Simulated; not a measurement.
CaF2 under changes of volume

One of the cells (14.667 Å³/atom); the others are scaled copies at fixed shape and fractional positions:

```
Ca F
1.0
     3.53250    0.00000    0.00000
     0.00000    4.16744    0.00000
     0.00000    0.00000    5.97778
Ca F
2 4
Cartesian
  0.0000 3.5633 1.2070
  0.0000 0.6041 4.1959
  1.7663 3.7939 2.8698
  0.0000 1.5287 2.0982
  0.0000 2.6387 5.0871
  1.7663 0.3735 5.8587
```

The cell comes from a database or a generator and needn't be the stable form of this composition.

```yaml
Program: an electronic-structure code
Functional: PBEsol
Potentials_or_basis: all-electron LAPW, scalar-relativistic
Cutoff: 293 eV (chosen from the basis error)
Basis_error_allowed: 0.001 eV/atom
k_mesh: 8 × 7 × 5
Occupations: fermi-dirac, width 0.05 eV
Spin: no spin polarisation
```

```tsv
volume (Å³/atom)	energy over the lowest point (meV/atom)	pressure (GPa)	gap on the mesh (eV)	largest force (eV/Å)
13.787	?	?	?	?
14.080	0.00	-0.7	6.30	0.033
14.374	2.74	-2.2	6.23	0.074
14.667	8.08	-3.6	6.16	0.112
14.960	15.73	-4.8	6.09	0.146
15.254	25.45	-5.8	6.02	0.178
15.547	37.01	-6.8	5.94	0.207
```

**Question.** What does the run at 13.787 Å³/atom give?

**Answer.** Energy over the lowest point 0.19 meV/atom; pressure 1.0 GPa; gap on the mesh 6.36 eV; largest force 0.027 eV/Å.

Worked out: A Birch-Murnaghan fit of order 3 (a polynomial in V^(-2/3)) to the other rows has its minimum at 13.95 Å³/atom, just outside them, with B0 = V·E''(V) = 80 GPa and B' = 4.5 at fixed shape and positions, which overstates the stiffness. It gives 0.17 meV/atom at 13.787 Å³/atom, against the run's 0.19, and -dE/dV = 1.0 GPa, against 1.0. A straight line through the other rows of the gap, of slope -3.6 eV per unit of ln V, extrapolates to 6.38 eV, against the run's 6.36.

Energies are extrapolated to zero smearing.

Caveats: an odd mesh through Γ misses points on the zone boundary, where band edges often lie.

Run times: 7 timed runs behind this (PBEsol single point; inputs of 6 atoms) took 31 s of wall time each, on 4 threads of Arm Neoverse V2. Launch command: `dft run input.yaml --threads 4 --pin off --max-ram 12288MiB --backend cpu --events-out ev --progress --plain --runs-dir out`. The hosts were shared with other jobs. The program was a development build.
